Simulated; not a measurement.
**GaP under changes of volume**

One of the cells (21.026 Å³/atom); the others are scaled copies at fixed shape and fractional positions:

```
Ga P
1.0
     1.94302    1.12180    6.43081
    -1.94302    1.12180    6.43081
     0.00000   -2.24360    6.43081
Ga P
2 2
Direct
  0.56463 0.56463 0.56463
  0.43537 0.43537 0.43537
  0.94261 0.94261 0.94261
  0.05739 0.05739 0.05739
```

Measurements of this composition are mostly on another form, of space group No. 216.

| Quantity | Value |
| --- | --- |
| Program | unnamed code |
| Functional | r2SCAN |
| Potentials or basis | all-electron LAPW, scalar-relativistic |
| Cutoff | 284 eV (chosen from the basis error) |
| Basis error allowed | 0.002 eV/atom |
| k mesh | 8 × 8 × 8 |
| Occupations | fermi-dirac, width 0.05 eV |
| Spin | no spin polarisation |

| volume (Å³/atom) | energy over the lowest point (meV/atom) | pressure (GPa) | gap on the mesh (eV) | largest force (eV/Å) |
| --- | --- | --- | --- | --- |
| 19.764 | ? | ? | ? | ? |
| 20.185 | 0.03 | 0.9 | 1.07 | 0.167 |
| 20.605 | 0.00 | -0.8 | 1.07 | 0.109 |
| 21.026 | 4.15 | -2.3 | 1.07 | 0.067 |
| 21.446 | 12.07 | -3.7 | 1.06 | 0.042 |
| 21.867 | 23.30 | -4.9 | 1.05 | 0.039 |
| 22.287 | 37.52 | -5.9 | 1.03 | 0.082 |

What does the run at 19.764 Å³/atom give?

Energy over the lowest point 4.73 meV/atom; pressure 2.8 GPa; gap on the mesh 1.06 eV; largest force 0.231 eV/Å.

Worked out: A Birch-Murnaghan fit of order 3 (a polynomial in V^(-2/3)) to the other rows has its minimum at 20.40 Å³/atom with B0 = V·E''(V) = 82 GPa and B' = 4.5 at fixed shape and positions, which overstates the stiffness. It gives 4.77 meV/atom at 19.764 Å³/atom, against the run's 4.73, and -dE/dV = 2.8 GPa, against 2.8. A parabola through the other rows of the gap, of slope 0.538 eV per unit of ln V there, extrapolates to 1.06 eV, against the run's 1.06.

Energies are extrapolated to zero smearing.

A mesh can miss the band edges. Spin-orbit coupling on Ga is left out.

Cost: 7 timed runs behind this (r2SCAN single point; inputs of 4 atoms) took 36 to 47 s of wall time each (median 44 s), on 2 threads of AMD EPYC 7R43 (Zen 3). Launch command: `dft run input.yaml --threads 2 --pin off --max-ram 6144MiB --backend cpu --events-out ev --progress --plain --runs-dir out`. The hosts were shared, so the times are rough. The program was a development build.
